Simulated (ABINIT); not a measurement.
The system is MgBr2.

```
CELL_PARAMETERS angstrom
3.81000 0.00000 0.00000
-1.90500 3.29956 0.00000
0.00000 0.00000 6.26000
ATOMIC_POSITIONS crystal
Br 0.66667 0.33333 0.75000
Br 0.33333 0.66667 0.25000
Mg 0.00000 0.00000 0.00000
```

| Item | Value |
| --- | --- |
| Program | ABINIT 10.8.3 (patched build) |
| Task | relaxation of cell and atoms |
| Functional | PBEsol |
| Potentials or basis | PseudoDojo NC SR PBEsol v0.4.1 standard |
| Cutoff | 1143 eV |
| k mesh | 7 × 7 × 4 |
| Occupations | fermi-dirac, width 0.05 eV |
| Spin | no spin polarisation |

At the start: pressure -0.9 GPa; volume 26.23 Å³/atom.

Where does the relaxation end?

Over 13 steps the energy falls by 10.9 meV/atom and the volume is 27.85 Å³/atom (+6.2 %); space group P-3m1 (No. 164, to 0.05 Å).

Step by step:
```
step  energy change (eV)  largest force (eV/Å)  pressure (GPa)  volume (Å³)
   1              0.0000                0.3975           -0.92        78.70
   2             -0.0045                0.3576           -0.73        78.48
   3             -0.0187                0.0722            0.57        77.10
   4             -0.0192                0.0754            0.52        77.22
   5             -0.0251                0.0540           -0.06        79.37
   6             -0.0255                0.0303           -0.05        79.65
   7             -0.0259                0.0099           -0.02        79.84
   8             -0.0266                0.0177            0.03        80.16
   9             -0.0280                0.0504            0.10        80.78
  10             -0.0301                0.0683            0.15        81.75
  11             -0.0320                0.0479            0.13        82.87
  12             -0.0326                0.0127            0.04        83.49
  13             -0.0326                0.0021            0.00        83.55
```

Final structure:
```
Br Mg
1.0
     3.81904    0.00000    0.00000
    -1.90952    3.30739    0.00000
     0.00000    0.00000    6.61432
Br Mg
2 1
Direct
  0.66667 0.33333 0.77271
  0.33333 0.66667 0.22729
  0.00000 0.00000 0.00000
```

Caveat: this functional lacks dispersion, which binds the layers, so the pressure and a relaxed spacing across them are unreliable.

Run time: the PBEsol cell relaxation behind this (3 atoms in its input) needed 7.2 min of wall time on 4 MPI ranks of Arm Neoverse V1. Command: `mpirun --bind-to none -np 4 abinit run.abi > log 2>&1`. The host was shared with other jobs, which can slow a run.
